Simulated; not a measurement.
Two structures of B$_{2}$W under several functionals

Plane-wave DFT with scalar-relativistic PAW potentials (420 eV, r2SCAN 500 eV). Each structure was relaxed within its symmetry at each level.
A. P6/mmm, 3 atoms in the computed cell, a = 3.010 Å, c = 3.317 Å; sites (symmetry × multiplicity) B -6m2 × 2, W 6/mmm × 1
B. P6_3/mmc, 6 atoms in the computed cell, a = 2.911 Å, c = 7.708 Å; sites (symmetry × multiplicity) W -6m2 × 2, B 3m. × 4
(cells at PBEsol)

Problem. Does the choice of functional change which is lower?

Solution.
| level | E(B) − E(A) (meV/atom) | V(A) (Å³/atom) | V(B) (Å³/atom) |
| --- | --- | --- | --- |
| PBEsol | -262 | 8.67 | 9.43 |
| r2SCAN | -319 | 8.74 | 9.53 |

No: at every level B is lower; the difference varies by 56 meV/atom between levels. Functionals that bind more strongly (LDA, PBEsol, a dispersion term) tend to favour the denser structure.

Spin–orbit coupling is left out, which can shift energies with elements as heavy as these.

Cost: 4 timed runs behind this (inputs of 3 to 6 atoms) took 27 s to 2.5 min of wall time each, on one thread of various Arm Neoverse and Intel Xeon processors. The hosts were shared, so the times are rough. The program was a development build.
